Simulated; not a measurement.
# MnS: the effect of functional

MnS:

```
CELL_PARAMETERS angstrom
0.00000 2.62175 2.62175
2.62175 0.00000 2.62175
2.62175 2.62175 0.00000
ATOMIC_POSITIONS crystal
Mn 0.00000 0.00000 0.00000
S 0.50000 0.50000 0.50000
```

The cell isn't the ideal one: volume scaled by 1.02.

Alike in all runs:

| Property | Result |
| --- | --- |
| Program | unnamed code |
| Task | single point |
| Potentials or basis | all-electron LAPW, scalar-relativistic |
| Cutoff | 214 eV (chosen from the basis error) |
| Basis error allowed | 0.001 eV/atom |
| k mesh | 9 × 9 × 9 |
| Occupations | fermi-dirac, width 0.05 eV |
| Spin | collinear spin, ferromagnetic start |
| Starting moments | [4.0, 0.0] μB |

```tsv
functional	pressure (GPa)	moment (μB)
LDA	-12.1	4.63
PBEsol	-8.1	4.73
r2SCAN	?	?
```

Problem. What does the run with functional r2SCAN give?

Solution. Pressure -1.1 GPa; moment 4.99 μB.

Caveats: a cell with one magnetic atom can't hold antiferromagnetic order, which such compounds often take.

Wall time of the runs with 2 atoms in the input: LDA single point, 7.4 s; PBEsol single point, 8.5 s; r2SCAN single point, 13 s. They ran on 2 threads of Intel Xeon Platinum 8488C (Sapphire Rapids). Each time covers all that its run computed. The hosts were shared with other jobs. The program was a development build.
